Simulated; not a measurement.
TiPt: equation of state with HSE06

The system is TiPt.

```
CELL_PARAMETERS angstrom
3.19200 0.00000 0.00000
0.00000 3.19200 0.00000
0.00000 0.00000 3.19200
ATOMIC_POSITIONS crystal
Pt 0.00000 0.00000 0.00000
Ti 0.50000 0.50000 0.50000
```

| Item | Value |
| --- | --- |
| Program | unnamed code |
| Task | equation of state |
| Functional | HSE06 |
| Potentials or basis | built-in PAW |
| Cutoff | 420 eV |
| Density cutoff | 1680 eV |
| k mesh | 6 × 6 × 6 |
| Occupations | fermi-dirac, width 0.05 eV |
| Spin | no spin polarisation |

```json
{
 "Equilibrium volume": "15.72 Å³/atom",
 "Bulk modulus": "204 GPa",
 "Pressure derivative of the bulk modulus": "5.6"
}
```

Energy against volume, from the lowest point:
```tsv
volume (Å³/atom)	energy (meV/atom)
15.286	7.69
15.611	0.00
15.936	1.24
16.261	10.40
16.587	26.44
16.912	48.37
17.237	75.56
```

All runs of the series together: 2.5 min on 2 threads of AMD EPYC 7R13 Processor (Zen 3), on a shared host.

Caveat: the PAW data sets were made with another functional, which shifts forces and pressure a little. Spin-orbit coupling is left out, which matters for the levels of Pt.
